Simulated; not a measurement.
## CuPt (R-3m) under several functionals

Plane-wave DFT with scalar-relativistic PAW potentials. The same structure was relaxed (cell and atoms, symmetry kept) in separate runs at each level. Whether it is the stable form of this composition wasn't checked. No spin polarisation.

Task: How do the levels PBE, PBE+D3(BJ), PBEsol, r2SCAN compare?

Result:
| level | cutoff (eV) | k mesh | V (Å³/atom) | a (Å) | c (Å) | B0 (GPa) |
| --- | --- | --- | --- | --- | --- | --- |
| PBEsol | 420 | 18×18×18 | 13.404 | 2.702 | 12.723 | 228 |
| PBE+D3(BJ) | 420 | 18×18×18 | 13.480 | 2.708 | 12.740 | – |
| r2SCAN | 500 | 18×18×18 | 13.617 | 2.720 | 12.756 | 217 |
| PBE | 420 | 18×18×18 | 14.014 | 2.740 | 12.930 | 196 |

The usual order of volumes, PBEsol < PBE, holds here (13.404, 14.014 Å³/atom). As a rule PBEsol, built on the gradient expansion of slowly varying densities, lies between LDA and PBE; PBE's stronger gradient term for exchange weakens bonds. Adding D3 to PBE changes the volume by -3.8 %; the term is attractive, so it pulls cells in. In metals the pairwise form ignores screening by the conduction electrons and often pulls in too far. r2SCAN lies 2.8 % under PBE in volume. B0 goes from 228.1 to 195.5 GPa as the volume grows by 4.6 %; on one curve with B' = 5.2 the volume alone, B ∝ V^(−B'), would give 180.8 GPa, and the rest of the difference is the functional's own stiffness.

Spin–orbit coupling is left out, which can shift energies with elements as heavy as these.

Run times: 22 of the runs behind this (inputs of 2 atoms) took 58 s to 2.6 min of wall time each (median 78 s), on one thread of various Arm Neoverse and Intel Xeon processors. For example: PBE fixed-volume relaxation (7 runs), 62 to 92 s each; PBEsol cell relaxation, 2.6 min. The times give a sense of scale, and aren't a controlled comparison. The hosts were shared, so the times are rough. The program was a development build.
